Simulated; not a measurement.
## How far is PAW off for Sr$_{2}$N?

```
CELL_PARAMETERS angstrom
1.92043 1.10876 6.99850
-1.92043 1.10876 6.99850
0.00000 -2.21752 6.99850
ATOMIC_POSITIONS crystal
Sr 0.26830 0.26830 0.26830
Sr 0.73170 0.73170 0.73170
N 0.00000 0.00000 0.00000
```

Atom numbers follow the list: Sr1, Sr2, N3.

The cell is the one relaxed in the Materials Project (mp-1245), not relaxed further here; entries there can be hypothetical.

Methods: DFT, r2SCAN, PAW with the program's default frozen-core files, scalar-relativistic; DFT, r2SCAN, all-electron PAW with datasets made for the crystal, scalar-relativistic; DFT, r2SCAN, all-electron LAPW, scalar-relativistic.

For PAW: a Γ-centred 11×11×11 k mesh, Fermi–Dirac smearing of 0.03 eV, cutoff 500 eV, no spin polarisation; the PAW files were made with PBE, and the program remakes their frozen cores for this functional. The crystal-made all-electron datasets (AE datasets) take a cutoff of 220 eV at this cell. LAPW targets a basis error of 1 meV/atom. The runs share mesh, smearing and spin set-up. Plane-wave (PAW) pressures include the program's estimate of the Pulay term.

Stress and pressure are positive in compression.

Spin–orbit coupling is left out, which moves gradients at and beside heavy atoms by some per cent and at worst by a factor of two.

In a metal, gradients converge slowly with the k mesh: the values move by tens of per cent from one mesh to another, at times in sign, so only the comparison on one mesh counts.

Levels count from the Fermi level.

```tsv
quantity	PAW	AE datasets	LAPW
pressure (GPa)	-0.17	-0.17	-0.18
stress xx (GPa)	-0.21	-0.21	-0.22
stress zz (GPa)	-0.09	-0.09	-0.10
force on Sr1, z (eV/Å)	0.057	0.056	0.058
highest filled level at Γ (eV)	-1.678	-1.680	-1.680
lowest empty level at Γ (eV)	3.088	3.089	3.089
highest filled level at T (eV)	-0.982	-0.983	-0.983
lowest empty level at T (eV)	0.866	0.868	0.868
highest filled level at H2 (eV)	-1.545	-1.546	-1.546
lowest empty level at H2 (eV)	1.076	1.076	1.076
field gradient Vzz at N3 (10²¹ V/m²)	0.82	0.82	–
```

Time and hardware: 3 timed runs behind this (inputs of 3 atoms) took 69 s to 2.3 min of wall time each, on one thread (processor not recorded). The program was a development build.
